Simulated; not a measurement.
**GaP: from supercell energies to defect levels (Si on the P site)**

All numbers below come from DFT PBE, scalar-relativistic, plane waves, PAW. (420 eV cutoff, 2×2×2 k-mesh, shifted by half a step, Gaussian smearing of 0.01 eV, collinear spin in charge 0 alone)

Host crystal, relaxed:

```
CELL_PARAMETERS angstrom
0.00000 2.75256 2.75256
2.75256 0.00000 2.75256
2.75256 2.75256 0.00000
ATOMIC_POSITIONS crystal
Ga 0.00000 0.00000 0.00000
P 0.25000 0.25000 0.25000
```

The Si on the P site was set at (0.250, 0.250, 0.250) of the host cell, in a supercell of 32 sites (667 Å³), relaxed at fixed cell in each charge q, from a start with the atoms near it displaced at random. The host's Kohn–Sham gap is 1.58 eV and its static dielectric constant 12.9 (mean). For each charge: the supercell's free energy over the neutral one with q electrons exchanged at the valence band top, F(q) − F(0) + qE_v; the image-charge term; and the term that aligns the potential far from the defect with the host's.

```
 q F(q) − F(0) + qE_v (eV) image charge (eV) alignment (eV)
+1                    0.339              0.185          -0.132
 0                    0.000              0.000           0.000
-1                   -0.230              0.185          -0.027
```

Add the terms and find the levels between neighbouring charges, ε(q/q′) = [A(q′) − A(q)]/(q − q′), with and without the two corrections.

A(q): 0.393 eV for +1, 0.000 eV for 0, -0.071 eV for -1.
```json
{"level": "(+1/0)", "corrected (eV over E_v)": "-0.39", "uncorrected (eV)": "-0.34"}
{"level": "(0/-1)", "corrected (eV over E_v)": "-0.07", "uncorrected (eV)": "-0.23"}
```

As a check, a point charge in a simple cubic cell of this volume has q²αe²/(2εL) = 0.182 q² eV (e² = 14.40 eV Å, α = 2.837, L = 8.74 Å); the shape of the real cell can change it somewhat. The term grows as q², so it pushes donor levels down and acceptor levels up. The program doubts the alignment for q = +1, -1, so levels beside it are uncertain by about that term.

Which of these charges is lowest with the Fermi level at the valence band top, at mid-gap and at the conduction band bottom?

The line A(q) + qE_F that lies lowest gives the charge: -1 at E_F = 0.00 eV, -1 at E_F = 0.79 eV, -1 at E_F = 1.58 eV. (+1/0) and (0/-1) fall outside this Kohn–Sham gap, so the change of charge isn't reached within it; the real gap is usually wider and may hold a localised level, while a level that comes from a carrier in the host's bands only marks the band edge and moves with it. In charge +1, 0 the cell has partly filled levels, from a carrier spread over the host's bands, a defect level that the small cell broadens into a band, or a degenerate defect level, so the levels beside it are doubtful. In charge +1 the extra carrier may sit in the host's bands, sampled away from their edge; a term of -0.46 eV would put the level beside it at that edge (it also undoes corrections that don't apply to a spread carrier) and isn't included above. In charge 0 the extra carrier may sit in the host's bands, sampled away from their edge; a term of -0.07 eV would put the level beside it at that edge (it also undoes corrections that don't apply to a spread carrier) and isn't included above. Charges beyond those computed could lie lower near the band edges.

The neutral defect forms at 2.08 eV with atoms taken from and returned to the elements. What are the formation energies at those three Fermi levels, and what share of sites would hold the defect at 1200 K with E_F at mid-gap, if the host still stood at that temperature?

E_f = E_f(0) + A(q) + qE_F = 2.00, 1.21, 0.42 eV. In the dilute limit the share is exp(−E_f/k_BT) = exp(−1.213/0.1034) = 8.1×10⁻⁶, leaving out degeneracy and vibrational entropy. Both elements stand at their elemental potentials, a limit that the host or competing compounds often put out of reach. The small cell and the narrow Kohn–Sham gap leave errors of tenths of an eV or more, which change the share by orders of magnitude.

Silicon has one valence electron fewer than the phosphorus it replaces, so substitution leaves a hole in the bonding states, which are largely P 3p in character, like the top of the valence band. Filling that hole gives the negative charge state, the lowest of the three computed at every Fermi level examined. This fits the acceptor behaviour known for silicon on this site. The positive state probably represents a second hole in the host bands rather than a true donor state.

The known acceptor level lies somewhat above the valence band edge, whereas the computed one falls just below it. A weakly bound hole extends well beyond so small a cell, so its binding energy can't be read from these levels.

The fall in formation energy from 2.00 to 0.42 eV across the gap reflects the electron taken up by the acceptor, and means that n-type conditions favour its incorporation. Gallium-rich growth would favour it further by lowering the phosphorus chemical potential. Whether silicon dopes GaP n-type or compensates itself depends also on the competing donor on the gallium site, which isn't computed here.

Cost: 7 of the runs behind this (inputs of 2 to 32 atoms) needed 1.4 s to 13 min of wall time each (median 28 s), on 1 to 4 threads of Arm Neoverse V1 or Intel Xeon Platinum 8259CL (Skylake/Cascade Lake), where recorded. Among them: PBE single point, 14 s on 4 threads; PBE relaxation (3 runs), 98 s to 13 min each on 4 threads. Launch command of the longest: `dft run input.yaml --threads 4 --pin off --max-ram 10240MiB --backend cpu --events-out ev --progress --plain --runs-dir out`. This isn't a like-for-like benchmark. Some machines were shared, so the times are rough. The program was a development build.
